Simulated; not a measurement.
# NbH2: equation of state

Aim: scale the cell of NbH2 up and down at fixed shape and fractional positions, and get the equilibrium volume and bulk modulus with LAPW, PAW and all-electron datasets made for the crystal.

Method: DFT LDA, scalar-relativistic.

### 1 Starting point

It takes space group Fm-3m (No. 225, cubic). The conventional cell has a = 4.563 Å, b = 4.563 Å, c = 4.563 Å, α = 90.00°, β = 90.00°, γ = 90.00°. Around Nb (site symmetry m-3m) lie 8 H at 1.98 Å. H (site symmetry -43m) is surrounded by 4 Nb at 1.98 Å.

As a file:

```cif
data_structure
_symmetry_space_group_name_H-M 'P 1'
_symmetry_Int_Tables_number 1
_cell_length_a 3.2265
_cell_length_b 3.2265
_cell_length_c 3.2265
_cell_angle_alpha 60.000
_cell_angle_beta 60.000
_cell_angle_gamma 60.000
_cell_volume 23.75
loop_
_atom_site_label
_atom_site_type_symbol
_atom_site_fract_x
_atom_site_fract_y
_atom_site_fract_z
_atom_site_occupancy
Nb1 Nb 0.00000 0.00000 0.00000 1
H1 H 0.25000 0.25000 0.25000 1
H2 H 0.75000 0.75000 0.75000 1
```

Atoms are numbered in the order of the input: Nb1, H2, H3.

### 2 Volume × 0.96, LAPW

input.yaml

```yaml
crystal:
  lattice:
    - [0.0, 2.250665139, 2.250665139]
    - [2.250665139, 0.0, 2.250665139]
    - [2.250665139, 2.250665139, 0.0]
  atoms:
    - { symbol: Nb, position: [0.0, 0.0, 0.0] }
    - { symbol: H, position: [0.25, 0.25, 0.25] }
    - { symbol: H, position: [0.75, 0.75, 0.75] }
kpoints:
  mp_grid: { grid: [15, 15, 15] }
  band_path:
    path:
      - [0.0, 0.0, 0.0]
      - [0.5, 0.0, 0.5]
      - [0.625, 0.25, 0.625]
      - [0.375, 0.375, 0.75]
      - [0.0, 0.0, 0.0]
      - [0.5, 0.5, 0.5]
      - [0.5, 0.25, 0.75]
      - [0.5, 0.0, 0.5]
    npoints: 5
scf:
  occupations: { method: fermi_dirac, width: 0.03 }
hamiltonian:
  xc: lda
  pseudopotentials: { kind: all_electron, lapw: { basis_error: 0.001 } }
output:
  forces: true
  stress: true
  eigenvalues: true
```

Command:

```bash
dft run input.yaml --threads 1 --pin off --max-ram 4096MiB --backend cpu --events-out ev --progress --plain --runs-dir out
```

The program printed (excerpt; [...] marks lines left out):

```text
LAPW: plane waves up to 8.565 Å⁻¹, error target 1.0e-3 eV per atom; small_component_spin mean_spin; H in spheres of 0.670 Å, 1 of its electrons in bands, Dirac shells []; Nb in spheres of 1.280 Å, 31 of its electrons in bands, Dirac shells []
[...]
Pseudopotentials: kind: all_electron
Pseudopotential: Nb, LAPW, valence charge 31, Koelling and Harmon's equation, gaussian nucleus
Pseudopotential: H, LAPW, valence charge 1, Koelling and Harmon's equation, gaussian nucleus
Functional definition: SPW92
[...]
Crystal: 3 atoms, lattice volume = 22.801 Å³
Basis set: ecut = 279.52986399326215 eV, 259 PW (Γ), exchange–correlation at level 2
Bands: 21, of which v1, the nominal top of the filled ones, is band 17 counted from 1 (16 counted from 0)
Symmetry: 48 space group operations
Space group: Fm-3m (ITA 225), of the structure as read, at distance tolerance 2.8e-5 Å
k-points: 120 of 3375
[...]
SCF iter   1: F=—  HF=-103869.824434 eV  |F-HF|=—  |Δ(HF+E_count)|=         —  Δρ=9.63e-2  dr2=2.00e0  ethr=6.06e-3  ⟨swp⟩=2.0  Hψ=16889  notcnv=0
[...]
SCF iter   9: F=-103868.443623 eV  HF=-103868.443623 eV  |F-HF|=2.33e-10  |Δ(HF+E_count)|=   8.50e-8  Δρ=3.50e-6  dr2=1.98e-9  ethr=5.24e-10  ⟨swp⟩=2.0  Hψ=7284  notcnv=0
[...]
NSCF: frozen V_eff on 36 k-points
SCF converged after 9 iterations
Free energy (F): -103868.443623 eV
[...]
E sigma→0 (E₀):  -103868.442061 eV
Entropy (-TS):   -0.003123 eV (-1.041 meV/atom)
Fermi energy:    17.322287 eV
[...]
--- Forces (eV/Å), atoms counted from 1 ---
  atom   1  Nb    -0.00000000    -0.00000000     0.00000000
  atom   2  H      0.00000000     0.00000000    -0.00000000
  atom   3  H      0.00000000    -0.00000000     0.00000000
[...]
--- Stress (GPa, compression-positive) ---
       -0.810803       0.000000       0.000000
        0.000000      -0.810803       0.000000
        0.000000       0.000000      -0.810803
  P = ⅓ Tr σ = -0.8108 GPa (-8.108 kbar)
--- Band table (eV; the first three rows and the last of 120) ---
  k-point 0: bands = ["-416.9910", "-325.6085", "-325.6085", "-325.6085", "-175.8612", "-175.8612", "-175.8612", "-175.8534", "-175.8534", "-37.8724", "-13.6660", "-13.6660", "-13.6660", "6.4685", "15.8831", "15.8831", "15.8831", "16.2530", "18.6494", "18.6494", "29.9884"]
[...]
```

Wall time 13 s (1 thread of Intel Xeon Platinum 8488C (Sapphire Rapids), shared host); peak memory 0.42 GiB.

Read from it: pressure -0.81 GPa; no gap.

### 3 Volume × 0.96, PAW

input.yaml

```yaml
crystal:
  lattice:
    - [0.0, 2.250665139, 2.250665139]
    - [2.250665139, 0.0, 2.250665139]
    - [2.250665139, 2.250665139, 0.0]
  atoms:
    - { symbol: Nb, position: [0.0, 0.0, 0.0] }
    - { symbol: H, position: [0.25, 0.25, 0.25] }
    - { symbol: H, position: [0.75, 0.75, 0.75] }
kpoints:
  mp_grid: { grid: [15, 15, 15] }
scf:
  occupations: { method: fermi_dirac, width: 0.03 }
hamiltonian:
  xc: lda
  pseudopotentials: { kind: paw }
output:
  forces: true
  stress: true
  eigenvalues: true
  efg: { contact_densities: true }
```

Command:

```bash
dft run input.yaml --threads 1 --pin off --max-ram 4096MiB --backend cpu --events-out ev --progress --plain --runs-dir out
```

The program printed (excerpt; [...] marks lines left out):

```text
Nb: output.efg is read without spin–orbit coupling, which moves field gradients at and beside such atoms by some per cent and up to a factor of two; PAW files take it under magnetization.noncollinear and magnetization.spin_orbit
[...]
Pseudopotentials: kind: paw
Pseudopotential: Nb, paw, valence charge 13, recommended cutoff 420 eV (normal)
Pseudopotential: H, paw, valence charge 1, recommended cutoff 420 eV (normal)
[... 1 set-up line as earlier in the session ...]
[...]
Crystal: 3 atoms, lattice volume = 22.801 Å³
Basis set: ecut = 420 eV, 459 PW (Γ)
Bands: 12, of which v1, the nominal top of the filled ones, is band 8 counted from 1 (7 counted from 0)
[... 2 set-up lines as earlier in the session ...]
k-points: 120 of 3375
[...]
--- Stress (GPa, compression-positive) ---
       -0.769400       0.000000      -0.000000
        0.000000      -0.769400      -0.000000
       -0.000000      -0.000000      -0.769400
  P = ⅓ Tr σ = -0.7694 GPa (-7.694 kbar)
--- PAW observables at the nuclei: V_zz in 10²¹ V/m², potentials from the cell's mean, atoms counted from 1 ---
  atom   1  Nb V_zz =    -0.000000   η = 0.0000   by run symmetry: forbidden
            electrostatic potential = -6141.895268 V   contact ρ = 538558.568946 e/Å³
  atom   2  H  V_zz =    +0.000000   η = 0.0000   by run symmetry: forbidden
            electrostatic potential = -49.755182 V   contact ρ = 2.853975 e/Å³
  atom   3  H  V_zz =    +0.000000   η = 0.0000   by run symmetry: forbidden
            electrostatic potential = -49.755182 V   contact ρ = 2.853975 e/Å³
--- Band table (eV; the first three rows and the last of 120) ---
  k-point 0: bands = ["-39.5760", "-15.3739", "-15.3739", "-15.3739", "4.7694", "14.1854", "14.1854", "14.1854", "14.5595", "16.9488", "16.9488", "28.2786"]
[...]
```

Run time: 2.2 s. Hardware: 1 thread of Intel Xeon Platinum 8488C (Sapphire Rapids), shared host; peak memory 0.39 GiB.

This run gives: pressure -0.77 GPa; no gap.

### 4 Volume × 0.96, crystal datasets

Edit input.yaml of step 3 so:

```diff
@@ -15,3 +15,3 @@
   xc: lda
-  pseudopotentials: { kind: paw }
+  pseudopotentials: { kind: all_electron, datasets: crystal }
 output:
```

Command:

```bash
dft run input.yaml --threads 1 --pin off --max-ram 4096MiB --backend cpu --events-out ev --progress --plain --runs-dir out
```

The program printed (excerpt; [...] marks lines left out):

```text
[...]
band count auto-derived: 13 (N_el = 15.0; filled up to band 8; 12 by the electrons, moments and atoms)
Nb: output.efg is read without spin–orbit coupling, which moves field gradients at and beside such atoms by some per cent and up to a factor of two; PAW files take it under magnetization.noncollinear and magnetization.spin_orbit
[...]
[... 1 set-up line as earlier in the session ...]
Pseudopotential: Nb, paw, valence charge 13, recommended cutoff 320 eV (normal), Koelling and Harmon's equation, gaussian nucleus
Pseudopotential: H, paw, valence charge 1, recommended cutoff 320 eV (normal), Koelling and Harmon's equation, gaussian nucleus
[... 1 set-up line as earlier in the session ...]
[...]
Crystal: 3 atoms, lattice volume = 22.801 Å³
Basis set: ecut = 320 eV, 307 PW (Γ)
Bands: 13, of which v1, the nominal top of the filled ones, is band 8 counted from 1 (7 counted from 0)
[... 1 set-up line as earlier in the session ...]
[...]
  atom   3  H      0.00000000    -0.00000000     0.00000000
[...]
--- Stress (GPa, compression-positive) ---
       -0.810209      -0.000000      -0.000000
        0.000000      -0.810209       0.000000
        0.000000       0.000000      -0.810209
  P = ⅓ Tr σ = -0.8102 GPa (-8.102 kbar)
--- PAW observables at the nuclei: V_zz in 10²¹ V/m², potentials from the cell's mean, atoms counted from 1 ---
  atom   1  Nb V_zz =    +0.000000   η = 0.0000   by run symmetry: forbidden
            electrostatic potential = -6137.799016 V   contact ρ = 538607.652279 e/Å³
  atom   2  H  V_zz =    +0.000000   η = 0.0000   by run symmetry: forbidden
            electrostatic potential = -49.767251 V   contact ρ = 2.858202 e/Å³
  atom   3  H  V_zz =    +0.000000   η = 0.0000   by run symmetry: forbidden
            electrostatic potential = -49.767251 V   contact ρ = 2.858202 e/Å³
--- Band table (eV; the first three rows and the last of 120) ---
  k-point 0: bands = ["-37.8726", "-13.6662", "-13.6662", "-13.6662", "6.4685", "15.8830", "15.8830", "15.8830", "16.2530", "18.6493", "18.6493"]
[...]
```

Run time: 7.5 s. Hardware: 1 thread of Intel Xeon Platinum 8488C (Sapphire Rapids), shared host; peak memory 0.49 GiB.

Result: pressure -0.81 GPa; no gap.

### 5 Volume × 0.99, LAPW

input.yaml

```yaml
crystal:
  lattice:
    - [0.0, 2.2738695082, 2.2738695082]
    - [2.2738695082, 0.0, 2.2738695082]
    - [2.2738695082, 2.2738695082, 0.0]
  atoms:
    - { symbol: Nb, position: [0.0, 0.0, 0.0] }
    - { symbol: H, position: [0.25, 0.25, 0.25] }
    - { symbol: H, position: [0.75, 0.75, 0.75] }
kpoints:
  mp_grid: { grid: [15, 15, 15] }
  band_path:
    path:
      - [0.0, 0.0, 0.0]
      - [0.5, 0.0, 0.5]
      - [0.625, 0.25, 0.625]
      - [0.375, 0.375, 0.75]
      - [0.0, 0.0, 0.0]
      - [0.5, 0.5, 0.5]
      - [0.5, 0.25, 0.75]
      - [0.5, 0.0, 0.5]
    npoints: 5
scf:
  occupations: { method: fermi_dirac, width: 0.03 }
hamiltonian:
  xc: lda
  pseudopotentials: { kind: all_electron, lapw: { basis_error: 0.001 } }
output:
  forces: true
  stress: true
  eigenvalues: true
```

Command:

```bash
dft run input.yaml --threads 1 --pin off --max-ram 4096MiB --backend cpu --events-out ev --progress --plain --runs-dir out
```

The program printed (excerpt; [...] marks lines left out):

```text
LAPW: plane waves up to 8.486 Å⁻¹, error target 1.0e-3 eV per atom; small_component_spin mean_spin; H in spheres of 0.677 Å, 1 of its electrons in bands, Dirac shells []; Nb in spheres of 1.292 Å, 31 of its electrons in bands, Dirac shells []
[...]
[... 4 set-up lines as earlier in the session ...]
[...]
Crystal: 3 atoms, lattice volume = 23.514 Å³
Basis set: ecut = 274.34979240068446 eV, 259 PW (Γ), exchange–correlation at level 2
Bands: 21, of which v1, the nominal top of the filled ones, is band 17 counted from 1 (16 counted from 0)
[... 1 set-up line as earlier in the session ...]
Space group: Fm-3m (ITA 225), of the structure as read, at distance tolerance 2.9e-5 Å
k-points: 120 of 3375
[...]
SCF iter   9: F=-103868.427084 eV  HF=-103868.427084 eV  |F-HF|=1.46e-11  |Δ(HF+E_count)|=   8.73e-8  Δρ=3.56e-6  dr2=2.13e-9  ethr=5.68e-10  ⟨swp⟩=2.0  Hψ=7287  notcnv=0
[...]
NSCF: frozen V_eff on 36 k-points
SCF converged after 9 iterations
Free energy (F): -103868.427084 eV
[...]
E sigma→0 (E₀):  -103868.425487 eV
Entropy (-TS):   -0.003194 eV (-1.065 meV/atom)
Fermi energy:    16.715858 eV
[...]
--- Forces (eV/Å), atoms counted from 1 ---
  atom   1  Nb    -0.00000000     0.00000000     0.00000000
  atom   2  H     -0.00000000     0.00000000    -0.00000000
  atom   3  H      0.00000000     0.00000000    -0.00000000
[...]
--- Stress (GPa, compression-positive) ---
       -6.486506       0.000000      -0.000000
        0.000000      -6.486506      -0.000000
       -0.000000      -0.000000      -6.486506
  P = ⅓ Tr σ = -6.4865 GPa (-64.865 kbar)
--- Band table (eV; the first three rows and the last of 120) ---
[... band rows left out ...]
[...]
```

Run time: 13 s. Hardware: 1 thread of Intel Xeon Platinum 8488C (Sapphire Rapids), shared host; peak memory 0.42 GiB.

In short: pressure -6.49 GPa; no gap.

### 6 Volume × 0.99, PAW

input.yaml

```yaml
crystal:
  lattice:
    - [0.0, 2.2738695082, 2.2738695082]
    - [2.2738695082, 0.0, 2.2738695082]
    - [2.2738695082, 2.2738695082, 0.0]
  atoms:
    - { symbol: Nb, position: [0.0, 0.0, 0.0] }
    - { symbol: H, position: [0.25, 0.25, 0.25] }
    - { symbol: H, position: [0.75, 0.75, 0.75] }
kpoints:
  mp_grid: { grid: [15, 15, 15] }
scf:
  occupations: { method: fermi_dirac, width: 0.03 }
hamiltonian:
  xc: lda
  pseudopotentials: { kind: paw }
output:
  forces: true
  stress: true
  eigenvalues: true
  efg: { contact_densities: true }
```

Command:

```bash
dft run input.yaml --threads 1 --pin off --max-ram 4096MiB --backend cpu --events-out ev --progress --plain --runs-dir out
```

The program printed (excerpt; [...] marks lines left out):

```text
Nb: output.efg is read without spin–orbit coupling, which moves field gradients at and beside such atoms by some per cent and up to a factor of two; PAW files take it under magnetization.noncollinear and magnetization.spin_orbit
[...]
[... 4 set-up lines as earlier in the session ...]
[...]
Crystal: 3 atoms, lattice volume = 23.514 Å³
Basis set: ecut = 420 eV, 459 PW (Γ)
Bands: 12, of which v1, the nominal top of the filled ones, is band 8 counted from 1 (7 counted from 0)
[... 2 set-up lines as earlier in the session ...]
k-points: 120 of 3375
[...]
--- Stress (GPa, compression-positive) ---
       -6.445855       0.000000      -0.000000
        0.000000      -6.445855      -0.000000
        0.000000       0.000000      -6.445855
  P = ⅓ Tr σ = -6.4459 GPa (-64.459 kbar)
--- PAW observables at the nuclei: V_zz in 10²¹ V/m², potentials from the cell's mean, atoms counted from 1 ---
  atom   1  Nb V_zz =    +0.000000   η = 0.0000   by run symmetry: forbidden
            electrostatic potential = -6141.168634 V   contact ρ = 538557.550562 e/Å³
  atom   2  H  V_zz =    +0.000000   η = 0.0000   by run symmetry: forbidden
            electrostatic potential = -49.164541 V   contact ρ = 2.809805 e/Å³
  atom   3  H  V_zz =    -0.000000   η = 0.0000   by run symmetry: forbidden
            electrostatic potential = -49.164541 V   contact ρ = 2.809805 e/Å³
--- Band table (eV; the first three rows and the last of 120) ---
  k-point 0: bands = ["-40.1667", "-15.9902", "-15.9902", "-15.9902", "4.3815", "13.6816", "13.6816", "13.6816", "14.0521", "16.3355", "16.3355", "27.5388"]
[...]
```

It took 2.2 s on 1 thread of Intel Xeon Platinum 8488C (Sapphire Rapids), shared host; peak memory 0.39 GiB.

Result: pressure -6.45 GPa; no gap.

### 7 Volume × 0.99, crystal datasets

Edit input.yaml of step 6 so:

```diff
@@ -15,3 +15,3 @@
   xc: lda
-  pseudopotentials: { kind: paw }
+  pseudopotentials: { kind: all_electron, datasets: crystal }
 output:
```

Command:

```bash
dft run input.yaml --threads 1 --pin off --max-ram 4096MiB --backend cpu --events-out ev --progress --plain --runs-dir out
```

The program printed (excerpt; [...] marks lines left out):

```text
[...]
band count auto-derived: 13 (N_el = 15.0; filled up to band 8; 12 by the electrons, moments and atoms)
Nb: output.efg is read without spin–orbit coupling, which moves field gradients at and beside such atoms by some per cent and up to a factor of two; PAW files take it under magnetization.noncollinear and magnetization.spin_orbit
[...]
[... 4 set-up lines as earlier in the session ...]
[...]
Crystal: 3 atoms, lattice volume = 23.514 Å³
Basis set: ecut = 320 eV, 331 PW (Γ)
Bands: 13, of which v1, the nominal top of the filled ones, is band 8 counted from 1 (7 counted from 0)
[... 1 set-up line as earlier in the session ...]
[...]
  atom   3  H      0.00000000     0.00000000     0.00000000
[...]
--- Stress (GPa, compression-positive) ---
       -6.485909       0.000000      -0.000000
       -0.000000      -6.485909      -0.000000
       -0.000000       0.000000      -6.485909
  P = ⅓ Tr σ = -6.4859 GPa (-64.859 kbar)
--- PAW observables at the nuclei: V_zz in 10²¹ V/m², potentials from the cell's mean, atoms counted from 1 ---
  atom   1  Nb V_zz =    -0.000000   η = 0.0000   by run symmetry: forbidden
            electrostatic potential = -6137.086590 V   contact ρ = 538606.661421 e/Å³
  atom   2  H  V_zz =    +0.000000   η = 0.0000   by run symmetry: forbidden
            electrostatic potential = -49.176305 V   contact ρ = 2.813965 e/Å³
  atom   3  H  V_zz =    -0.000000   η = 0.0000   by run symmetry: forbidden
            electrostatic potential = -49.176305 V   contact ρ = 2.813965 e/Å³
--- Band table (eV; the first three rows and the last of 120) ---
  k-point 0: bands = ["-38.5147", "-14.3342", "-14.3342", "-14.3342", "6.0287", "15.3274", "15.3274", "15.3274", "15.6933", "17.9840", "17.9840"]
[...]
```

Wall time 6.2 s (1 thread of Intel Xeon Platinum 8488C (Sapphire Rapids), shared host); peak memory 0.48 GiB.

In short: pressure -6.49 GPa; no gap.

### 8 Volume × 1.02, LAPW

input.yaml

```yaml
crystal:
  lattice:
    - [0.0, 2.2966097119, 2.2966097119]
    - [2.2966097119, 0.0, 2.2966097119]
    - [2.2966097119, 2.2966097119, 0.0]
  atoms:
    - { symbol: Nb, position: [0.0, 0.0, 0.0] }
    - { symbol: H, position: [0.25, 0.25, 0.25] }
    - { symbol: H, position: [0.75, 0.75, 0.75] }
kpoints:
  mp_grid: { grid: [15, 15, 15] }
  band_path:
    path:
      - [0.0, 0.0, 0.0]
      - [0.5, 0.0, 0.5]
      - [0.625, 0.25, 0.625]
      - [0.375, 0.375, 0.75]
      - [0.0, 0.0, 0.0]
      - [0.5, 0.5, 0.5]
      - [0.5, 0.25, 0.75]
      - [0.5, 0.0, 0.5]
    npoints: 5
scf:
  occupations: { method: fermi_dirac, width: 0.03 }
hamiltonian:
  xc: lda
  pseudopotentials: { kind: all_electron, lapw: { basis_error: 0.001 } }
output:
  forces: true
  stress: true
  eigenvalues: true
```

Command:

```bash
dft run input.yaml --threads 1 --pin off --max-ram 4096MiB --backend cpu --events-out ev --progress --plain --runs-dir out
```

The program printed (excerpt; [...] marks lines left out):

```text
LAPW: plane waves up to 8.409 Å⁻¹, error target 1.0e-3 eV per atom; small_component_spin mean_spin; H in spheres of 0.685 Å, 1 of its electrons in bands, Dirac shells []; Nb in spheres of 1.304 Å, 31 of its electrons in bands, Dirac shells []
[...]
[... 4 set-up lines as earlier in the session ...]
[...]
Crystal: 3 atoms, lattice volume = 24.227 Å³
Basis set: ecut = 269.41148227000906 eV, 259 PW (Γ), exchange–correlation at level 2
Bands: 21, of which v1, the nominal top of the filled ones, is band 17 counted from 1 (16 counted from 0)
[... 2 set-up lines as earlier in the session ...]
k-points: 120 of 3375
[...]
SCF iter   9: F=-103868.387206 eV  HF=-103868.387206 eV  |F-HF|=7.28e-11  |Δ(HF+E_count)|=   9.09e-8  Δρ=3.64e-6  dr2=2.33e-9  ethr=6.20e-10  ⟨swp⟩=2.0  Hψ=7288  notcnv=0
[...]
NSCF: frozen V_eff on 36 k-points
SCF converged after 9 iterations
Free energy (F): -103868.387206 eV
[...]
E sigma→0 (E₀):  -103868.385573 eV
Entropy (-TS):   -0.003265 eV (-1.088 meV/atom)
Fermi energy:    16.141942 eV
[...]
--- Forces (eV/Å), atoms counted from 1 ---
  atom   1  Nb    -0.00000000     0.00000000    -0.00000000
  atom   2  H     -0.00000000     0.00000000     0.00000000
  atom   3  H      0.00000000    -0.00000000     0.00000000
[...]
--- Stress (GPa, compression-positive) ---
      -11.328347       0.000000      -0.000000
        0.000000     -11.328347       0.000000
       -0.000000       0.000000     -11.328347
  P = ⅓ Tr σ = -11.3283 GPa (-113.283 kbar)
--- Band table (eV; the first three rows and the last of 120) ---
[... band rows left out ...]
[...]
```

Wall time 13 s (1 thread of Intel Xeon Platinum 8488C (Sapphire Rapids), shared host); peak memory 0.42 GiB.

Read from it: pressure -11.33 GPa; no gap.

### 9 Volume × 1.02, PAW

input.yaml

```yaml
crystal:
  lattice:
    - [0.0, 2.2966097119, 2.2966097119]
    - [2.2966097119, 0.0, 2.2966097119]
    - [2.2966097119, 2.2966097119, 0.0]
  atoms:
    - { symbol: Nb, position: [0.0, 0.0, 0.0] }
    - { symbol: H, position: [0.25, 0.25, 0.25] }
    - { symbol: H, position: [0.75, 0.75, 0.75] }
kpoints:
  mp_grid: { grid: [15, 15, 15] }
scf:
  occupations: { method: fermi_dirac, width: 0.03 }
hamiltonian:
  xc: lda
  pseudopotentials: { kind: paw }
output:
  forces: true
  stress: true
  eigenvalues: true
  efg: { contact_densities: true }
```

Command:

```bash
dft run input.yaml --threads 1 --pin off --max-ram 4096MiB --backend cpu --events-out ev --progress --plain --runs-dir out
```

The program printed (excerpt; [...] marks lines left out):

```text
Nb: output.efg is read without spin–orbit coupling, which moves field gradients at and beside such atoms by some per cent and up to a factor of two; PAW files take it under magnetization.noncollinear and magnetization.spin_orbit
[...]
[... 4 set-up lines as earlier in the session ...]
[...]
Crystal: 3 atoms, lattice volume = 24.227 Å³
Basis set: ecut = 420 eV, 459 PW (Γ)
Bands: 12, of which v1, the nominal top of the filled ones, is band 8 counted from 1 (7 counted from 0)
[... 2 set-up lines as earlier in the session ...]
k-points: 120 of 3375
[...]
--- Stress (GPa, compression-positive) ---
      -11.289966      -0.000000      -0.000000
        0.000000     -11.289966      -0.000000
       -0.000000       0.000000     -11.289966
  P = ⅓ Tr σ = -11.2900 GPa (-112.900 kbar)
--- PAW observables at the nuclei: V_zz in 10²¹ V/m², potentials from the cell's mean, atoms counted from 1 ---
  atom   1  Nb V_zz =    -0.000000   η = 0.0000   by run symmetry: forbidden
            electrostatic potential = -6140.484186 V   contact ρ = 538556.590669 e/Å³
  atom   2  H  V_zz =    +0.000000   η = 0.0000   by run symmetry: forbidden
            electrostatic potential = -48.602353 V   contact ρ = 2.768365 e/Å³
  atom   3  H  V_zz =    +0.000000   η = 0.0000   by run symmetry: forbidden
            electrostatic potential = -48.602353 V   contact ρ = 2.768365 e/Å³
--- Band table (eV; the first three rows and the last of 120) ---
  k-point 0: bands = ["-40.7279", "-16.5732", "-16.5732", "-16.5732", "4.0206", "13.2043", "13.2043", "13.2043", "13.5704", "15.7553", "15.7553", "26.8348"]
[...]
```

Wall time 2.3 s (1 thread of Intel Xeon Platinum 8488C (Sapphire Rapids), shared host); peak memory 0.39 GiB.

This run gives: pressure -11.29 GPa; no gap.

(Continued in part 2 of 2.)
